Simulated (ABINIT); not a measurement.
# In2Au (Fm-3m) in ABINIT: further runs

The runs below take In2Au through positron lifetime, phonons at a zone-boundary q, with LDA, PBEsol.

Program: ABINIT 10.8.3 (patched build). These are calculated values, not measurements. Logs are shortened: lines on timing, memory, paths and dates and some standing lists are left out, and cuts for length are marked. The log counts tension as positive stress, the text compression.

## (1) The crystal as given

Symmetry: Fm-3m, No. 225, cubic system. The conventional cell has a = 6.502 Å, b = 6.502 Å, c = 6.502 Å, α = 90.00°, β = 90.00°, γ = 90.00°. Around Au (site symmetry m-3m) lie 8 In at 2.82 Å. In (site symmetry -43m) is surrounded by 4 Au at 2.82 Å.

## (2) Positron lifetime, LDA

Input file run.abi:

```
# Datasets
ndtset 2

# Pseudopotentials
pp_dirpath "./"
pseudos "Au.LDA_PW-JTH.xml, In.LDA_PW-JTH.xml"

# Structure
acell 8.6882204988 8.6882204988 8.6882204988
rprim
     0.0000000000     0.7071067812     0.7071067812
     0.7071067812     0.0000000000     0.7071067812
     0.7071067812     0.7071067812     0.0000000000
ntypat 2
znucl 79 49
natom 3
typat 1 2 2
xred
            0.0            0.0            0.0
            3/4            3/4            3/4
            1/4            1/4            1/4

# Plane-wave basis
ecut 16.0
pawecutdg 32.0

# Exchange and correlation
ixc 7

# SCF cycle
nstep 80

# Output
iomode 3
prteig 0
prtebands 0
prtwf 0

# Dataset 1: electrons
kptopt1 1
ngkpt1 5 5 5
nshiftk1 1
shiftk1 0.0 0.0 0.0
nband1 23
occopt1 4
tsmear1 0.136 eV
tolvrs1 1.0e-10
prtden1 1

# Dataset 2: positron in the electrons' density
positron2 1
ixcpositron2 3
getden2 1
kptopt2 0
nkpt2 1
kpt2 0.0 0.0 0.0
nband2 1
occopt2 2
occ2 1.0
posocc2 1.0
toldfe2 1.0e-7
nline2 10
nnsclo2 2
optforces2 0
optstress2 0
prtden2 0
```

Potentials or basis: JTH PAW LDA v2.0.

The run is started by

```sh
$ abinit run.abi > log 2>&1
```

run.abo:

```text
.Version 10.8.3 of ABINIT
 DATASET    1 : space group Fm -3 m (#225); Bravais cF (face-center cubic)
================================================================================
 Values of the parameters that define the memory need for DATASET  1.
     intxc =       0    ionmov =       0      iscf =      17    lmnmax =      18
     lnmax =       6     mgfft =      32  mpssoang =       3    mqgrid =    3001
     natom =       3  nloc_mem =       2    nspden =       1   nspinor =       1
    nsppol =       1      nsym =      48    n1xccc =       1    ntypat =       2
    occopt =       4   xclevel =       1
       mpw =        1430          nfft =       32768          nkpt =          10
 PAW method is used; the additional fine FFT grid is defined by:
   mgfftf=        48    nfftf =    110592
================================================================================
================================================================================

 DATASET    2 : space group Fm -3 m (#225); Bravais cF (face-center cubic)
================================================================================
 Values of the parameters that define the memory need for DATASET  2.
     intxc =       0    ionmov =       0      iscf =      17    lmnmax =      18
     lnmax =       6     mgfft =      32  mpssoang =       3    mqgrid =    3001
     natom =       3  nloc_mem =       2    nspden =       1   nspinor =       1
    nsppol =       1      nsym =      48    n1xccc =       1    ntypat =       2
    occopt =       2   xclevel =       1
       mpw =         706          nfft =       32768          nkpt =           1
 PAW method is used; the additional fine FFT grid is defined by:
   mgfftf=        48    nfftf =    110592
================================================================================
================================================================================

--------------------------------------------------------------------------------
------------- Echo of variables that govern the present computation ------------
--------------------------------------------------------------------------------
 -outvars: echo values of preprocessed input variables --------
            acell      8.6882204988E+00  8.6882204988E+00  8.6882204988E+00 Bohr
              amu      1.96966540E+02  1.14820000E+02
             ecut      1.60000000E+01 Hartree
           getden1          0
           getden2          1
              ixc           7
      ixcpositron1          1
      ixcpositron2          3
           jdtset        1    2
           kptopt1          1
           kptopt2          0
         kptrlatt        5    0    0      0    5    0      0    0    5
          kptrlen1     4.34411025E+01
          kptrlen2     3.00000000E+01
            natom           3
            nband1         23
            nband2          1
           ndtset           2
            ngfft          32      32      32
          ngfftdg          48      48      48
             nkpt1         10
             nkpt2          1
            nline1          4
            nline2         10
           nnsclo1          0
           nnsclo2          2
            nstep          80
             nsym          48
           ntypat           2
           occopt1          4
           occopt2          2
        optforces1          2
        optforces2          0
        optstress1          1
        optstress2          0
        pawecutdg      3.20000000E+01 Hartree
         positron1          0
         positron2          1
           prtden1          1
           prtden2          0
        prtebands           0
           prteig           0
            prtwf           0
            rprim      0.0000000000E+00  7.0710678120E-01  7.0710678120E-01
                       7.0710678120E-01  0.0000000000E+00  7.0710678120E-01
                       7.0710678120E-01  7.0710678120E-01  0.0000000000E+00
           shiftk1     0.00000000E+00  0.00000000E+00  0.00000000E+00
           shiftk2     5.00000000E-01  5.00000000E-01  5.00000000E-01
          spgroup         225
           toldfe1     0.00000000E+00 Hartree
           toldfe2     1.00000000E-07 Hartree
           tolvrs1     1.00000000E-10
           tolvrs2     0.00000000E+00
           tsmear1     4.99790782E-03 Hartree
           tsmear2     1.00000000E-02 Hartree
            typat      1  2  2
           useylm           1
           xangst      0.0000000000E+00  0.0000000000E+00  0.0000000000E+00
                       4.8764999968E+00  4.8764999968E+00  4.8764999968E+00
                       1.6254999989E+00  1.6254999989E+00  1.6254999989E+00
            xcart      0.0000000000E+00  0.0000000000E+00  0.0000000000E+00
                       9.2152494469E+00  9.2152494469E+00  9.2152494469E+00
                       3.0717498156E+00  3.0717498156E+00  3.0717498156E+00
             xred      0.0000000000E+00  0.0000000000E+00  0.0000000000E+00
                       7.5000000000E-01  7.5000000000E-01  7.5000000000E-01
                       2.5000000000E-01  2.5000000000E-01  2.5000000000E-01
            znucl       79.00000   49.00000

================================================================================

 chkinp: Checking input parameters for consistency, jdtset=   1.

 chkinp: Checking input parameters for consistency, jdtset=   2.

================================================================================
[... 298 lines left out ...]
- [  6.1434996,   6.1434996,   0.0000000, ]
lattice_lengths: [   8.68822,    8.68822,    8.68822, ]
lattice_angles: [ 60.000,  60.000,  60.000, ] # degrees, (23, 13, 12)
lattice_volume:   4.6374315E+02
convergence: {deltae:  2.937E-08, res2:  1.641E-06, residm:  7.243E-16, diffor:  0.000E+00, }
etotal    :  -1.51109050E+02
entropy   :   0.00000000E+00
fermie    :  -4.04613697E-01
cartesian_stress_tensor: null
pressure_GPa: null
xred      :
- [  0.0000E+00,   0.0000E+00,   0.0000E+00, Au]
- [  7.5000E-01,   7.5000E-01,   7.5000E-01, In]
- [  2.5000E-01,   2.5000E-01,   2.5000E-01, In]
cartesian_forces: null
force_length_stats: {min: null, max: null, mean: null, }
...

 Integrated electronic density in atomic spheres:
 ------------------------------------------------
 Atom  Sphere_radius  Integrated_density
    1        2.50870          0.02448799
    2        2.50645          0.04768373
    3        2.50645          0.04768373

--------------------------------------------------------------------------------
 Results for electron-positron annihilation:

2 computations of positron lifetime have been performed (with different enhancement factors).

########## Lifetime computation 1

 # Zero-positron density limit of Arponen and Pajanne provided by Boronski & Nieminen
   + GGA corrections
   Ref.: Boronski and R.M. Nieminen, Phys. Rev. B 34, 3820 (1986)
         B. Barbiellini, M.J. Puska, T. Torsti and R.M.Nieminen, Phys. Rev. B 51, 7341 (1995)
 # Enhancement factor of Boronski & Nieminen
   Ref.: Boronski and R.M. Nieminen, Phys. Rev. B 34, 3820 (1986)

 Positron lifetime                         (ps)   =  2.61490877E+02
 Positron lifetime with IPM for core elec. (ps)   =  2.62748832E+02
 Annihilation rate                         (ns-1) =  3.82422519E+00
 Annihilation rate with IPM for core elec. (ns-1) =  3.80591606E+00

 Annihilation rate core/valence decomposition:
   Core    contribution to ann.rate          (ns-1) =  2.06072816E-01
   Valence contribution to ann.rate          (ns-1) =  3.61815238E+00
   Core    contribution to ann.rate with IPM (ns-1) =  1.61967716E-01
   Valence contribution to ann.rate with IPM (ns-1) =  3.64394834E+00

 Annihilation rate PAW decomposition:
   Plane-wave contribution to ann.rate          (ns-1) =  3.55145228E+00
   Plane-wave valence contribution to ann.rate  (ns-1) =  3.46527131E+00
   On-site core contribution to ann.rate        (ns-1) =  1.19891846E-01
   On-site valence contribution to ann.rate     (ns-1) =  1.52881065E-01
   Plane-wave contribution to ann.rate with IPM (ns-1) =  3.51090533E+00
   Plane-wave core contrb. to ann.rate with IPM (ns-1) =  3.55456791E-02

########## Lifetime computation 2

 # Zero-positron density limit of Arponen and Pajanne provided by Boronski & Nieminen
   + GGA corrections
   Ref.: Boronski and R.M. Nieminen, Phys. Rev. B 34, 3820 (1986)
         B. Barbiellini, M.J. Puska, T. Torsti and R.M.Nieminen, Phys. Rev. B 51, 7341 (1995)
 # Enhancement factor of Boronski & Nieminen IN THE RPA LIMIT
   Ref.: Boronski and R.M. Nieminen, Phys. Rev. B 34, 3820 (1986)

 Positron lifetime                         (ps)   =  2.24666438E+02
 Positron lifetime with IPM for core elec. (ps)   =  2.25571201E+02
 Annihilation rate                         (ns-1) =  4.45104311E+00
 Annihilation rate with IPM for core elec. (ns-1) =  4.43319004E+00

 Annihilation rate core/valence decomposition:
   Core    contribution to ann.rate          (ns-1) =  2.06630477E-01
   Valence contribution to ann.rate          (ns-1) =  4.24441263E+00
   Core    contribution to ann.rate with IPM (ns-1) =  1.61967716E-01
   Valence contribution to ann.rate with IPM (ns-1) =  4.27122232E+00

 Annihilation rate PAW decomposition:
   Plane-wave contribution to ann.rate          (ns-1) =  4.17842319E+00
   Plane-wave valence contribution to ann.rate  (ns-1) =  4.09157744E+00
   On-site core contribution to ann.rate        (ns-1) =  1.19784723E-01
   On-site valence contribution to ann.rate     (ns-1) =  1.52835194E-01
   Plane-wave contribution to ann.rate with IPM (ns-1) =  4.13828955E+00
   Plane-wave core contrb. to ann.rate with IPM (ns-1) =  3.55456791E-02

      (*) IPM=Independent particle Model

================================================================================

 ----iterations are completed or convergence reached----

 Mean square residual over all n,k,spin=   72.429E-17; max=  72.429E-17
 reduced coordinates (array xred) for    3 atoms
       0.000000000000      0.000000000000      0.000000000000
       0.750000000000      0.750000000000      0.750000000000
       0.250000000000      0.250000000000      0.250000000000
 rms dE/dt=  0.0000E+00; max dE/dt=  0.0000E+00; dE/dt below (all hartree)
    1       0.000000000000      0.000000000000      0.000000000000
    2       0.000000000000      0.000000000000      0.000000000000
    3       0.000000000000      0.000000000000      0.000000000000

 cartesian coordinates (angstrom) at end:
    1      0.00000000000000     0.00000000000000     0.00000000000000
    2      4.87649999677424     4.87649999677424     4.87649999677424
    3      1.62549999892475     1.62549999892475     1.62549999892475
 length scales=  8.688220498800  8.688220498800  8.688220498800 bohr
              =  4.597608288146  4.597608288146  4.597608288146 angstroms
 Fermi (or HOMO) energy (hartree) =  -0.40461   Average Vxc (hartree)=  -0.30435
 Eigenvalues (hartree) for nkpt=   1  k points:
 kpt#   1, nband=  1, wtk=  1.00000, kpt=  0.0000  0.0000  0.0000 (reduced coord)
  -0.40461

--- !EnergyTerms
iteration_state     : {dtset: 2, }
comment             : Components of total free energy in Hartree
kinetic             :  1.16952656189998E-01
local_psp           : -1.18571584641042E+00
PAW spherical_terms :  1.16664013663611E-02
positronic          : -1.05709678885407E+00
electronic          : -1.50704438034701E+02
electron_positron_interaction:  6.52687830891951E-01
total_energy        : -1.51108846992663E+02
total_energy_eV     : -4.11188120070220E+03
...

--- !EnergyTermsDC
iteration_state     : {dtset: 2, }
comment             : '"Double-counting" decomposition of free energy'
band_energy         : -4.04613696796943E-01
PAW spherical_terms :  0.00000000000000E+00
electron_positron_dc: -6.52686397102091E-01
positronic          : -1.05730009389905E+00
electronic          : -1.50704438034701E+02
electron_positron_interaction:  6.52687830891951E-01
total_energy_dc     : -1.51109050297708E+02
total_energy_dc_eV  : -4.11188673291431E+03
...

== END DATASET(S) ==============================================================
================================================================================

 -outvars: echo values of variables after computation  --------
            acell      8.6882204988E+00  8.6882204988E+00  8.6882204988E+00 Bohr
           etotal1    -1.5070443803E+02
           etotal2    -1.5110905030E+02
            fcart1    -8.5603858015E-32  2.8534619338E-32  2.8534619338E-32
                       1.7120771603E-31 -5.7069238676E-32 -5.7069238676E-32
                      -8.5603858015E-32  2.8534619338E-32  2.8534619338E-32
            fcart2     9.9999999999E+99  9.9999999999E+99  9.9999999999E+99
                       9.9999999999E+99  9.9999999999E+99  9.9999999999E+99
                       9.9999999999E+99  9.9999999999E+99  9.9999999999E+99
            rprim      0.0000000000E+00  7.0710678120E-01  7.0710678120E-01
                       7.0710678120E-01  0.0000000000E+00  7.0710678120E-01
                       7.0710678120E-01  7.0710678120E-01  0.0000000000E+00
           strten1     5.5183644215E-05  5.5183644215E-05  5.5183644215E-05
                       0.0000000000E+00  0.0000000000E+00  0.0000000000E+00
           strten2     9.9999999999E+99  9.9999999999E+99  9.9999999999E+99
                       9.9999999999E+99  9.9999999999E+99  9.9999999999E+99
           xangst      0.0000000000E+00  0.0000000000E+00  0.0000000000E+00
                       4.8764999968E+00  4.8764999968E+00  4.8764999968E+00
                       1.6254999989E+00  1.6254999989E+00  1.6254999989E+00
             xred      0.0000000000E+00  0.0000000000E+00  0.0000000000E+00
                       7.5000000000E-01  7.5000000000E-01  7.5000000000E-01
                       2.5000000000E-01  2.5000000000E-01  2.5000000000E-01
 Calculation completed.
```

Run time: 29 s. Hardware: 1 thread of Arm Neoverse V1, shared host; peak memory 0.1 GiB.

Results:

```
Free energy                                               : -4100.8767 eV
Band gap on the k mesh                                    : none (metal or under the smearing width)
Positron lifetime, one positron a cell                    : 261 ps
Positron lifetime, core in the independent-particle model : 226 ps
Positron lifetime                                         : 225 ps
```

Caveat: the cutoff is too short for stress, so the log's stress isn't used; the PAW basis is incomplete for the positron. The run has no spin-orbit coupling, so splittings on Au are missing.

[end of part 1 of 2]
